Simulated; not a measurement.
A surface is cut from this relaxed crystal of TiSi:

```cif
data_structure
_symmetry_space_group_name_H-M 'P 1'
_symmetry_Int_Tables_number 1
_cell_length_a 3.6297
_cell_length_b 7.6277
_cell_length_c 4.2237
_cell_angle_alpha 90.000
_cell_angle_beta 90.000
_cell_angle_gamma 90.000
_cell_volume 116.94
loop_
_atom_site_label
_atom_site_type_symbol
_atom_site_fract_x
_atom_site_fract_y
_atom_site_fract_z
_atom_site_occupancy
Ti1 Ti 0.00000 0.50000 0.05075 1
Ti2 Ti 0.50000 0.50000 0.55075 1
Ti3 Ti 0.50000 0.00000 0.55075 1
Ti4 Ti 0.00000 0.00000 0.05075 1
Si1 Si 0.00000 0.75000 0.55075 1
Si2 Si 0.00000 0.25000 0.55075 1
Si3 Si 0.50000 0.25000 0.05075 1
Si4 Si 0.50000 0.75000 0.05075 1
```

Miller indices refer to the conventional cell of Cmmm (No. 65), a = 3.630 Å, b = 4.224 Å, c = 3.814 Å, α = 90.00°, β = 90.00°, γ = 90.00°.

Consider the (100) slab of 8 planes, 12.7 Å thick with 15 Å of vacuum as cut; outer planes TiSi (top) and TiSi (bottom), all atoms relaxed.

Method: DFT PBE, scalar-relativistic, plane waves, PAW. Settings: cutoff 420 eV, Γ-centred mesh 8×5×1 on the computed 32-atom cell, Gaussian smearing of 0.10 eV; no spin polarisation. A dipole correction removes the field between periodic images along c.

(1) Predict the surface energy (mean of both faces).

(2) Predict the work function.

(3) The top two planes lie 1.815 Å apart in the bulk. How does relaxation change this?

Results:

(1) 1.60 J/m².

(2) 3.84 eV.

(3) The spacing becomes 1.818 Å (+0.2 %), and the top plane rumples by 0.002 Å.

Wall times, where recorded: PBE single point (2 runs, 8 to 32 atoms), 6.1 to 30 s each on 4 threads; PBE relaxation (32 atoms), 1.8 min on 4 threads; PBE cell relaxation (8 atoms), 8.4 min on one thread. They ran on various AMD EPYC, Arm Neoverse and Intel Xeon processors. This isn't a like-for-like benchmark. The hosts were shared with other jobs. The program was a development build.
